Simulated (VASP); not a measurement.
A run of VASP 6.6.1 is set up as follows.

File INCAR:

```
SYSTEM = MgSb
PREC = Accurate
ENCUT = 520
EDIFF = 1E-6
ISMEAR = 0
SIGMA = 0.1
LREAL = .False.
LASPH = .True.
NELM = 100
ALGO = Fast
ISIF = 2
LWAVE = .False.
LCHARG = .False.
GGA = PE
IVDW = 12
NBANDS = 10
```

KPOINTS

```
regular mesh
0
Gamma
  12 12 12
  0 0 0
```

File POSCAR:

```
MgSb
1.0
    0.0000000000      2.9210644022      2.9210644022
    2.9210644022      0.0000000000      2.9210644022
    2.9210644022      2.9210644022      0.0000000000
Mg Sb
1 1
Direct
    0.0000000000      0.0000000000      0.0000000000
    0.5000000000      0.5000000000      0.5000000000
```

Potentials or basis: VASP PAW PBE potentials, release 64 (Mg, Sb).

Run with:

```sh
$ cat potpaw_PBE.64/Mg/POTCAR potpaw_PBE.64/Sb/POTCAR > POTCAR
$ mpirun -np 1 vasp_std > vasp.out
```

Problem. Predict the dispersion energy per atom.

Solution. -0.402 eV.

Problem. Predict the band gap on the k mesh.

Solution. None (metal or under the smearing width).

Problem. What does it give for the pressure?

Solution. 0.0 GPa.

Caveat: pairwise dispersion overbinds metals, which lowers pressure and volume. Spin-orbit coupling is left out, which matters for the levels of Sb.

Run time: the PBE+D3(BJ) single point behind this (2 atoms in its input) took 24 s of wall time on one MPI rank of Intel Xeon Platinum 8259CL (Skylake/Cascade Lake). The host was shared, so the time is rough.
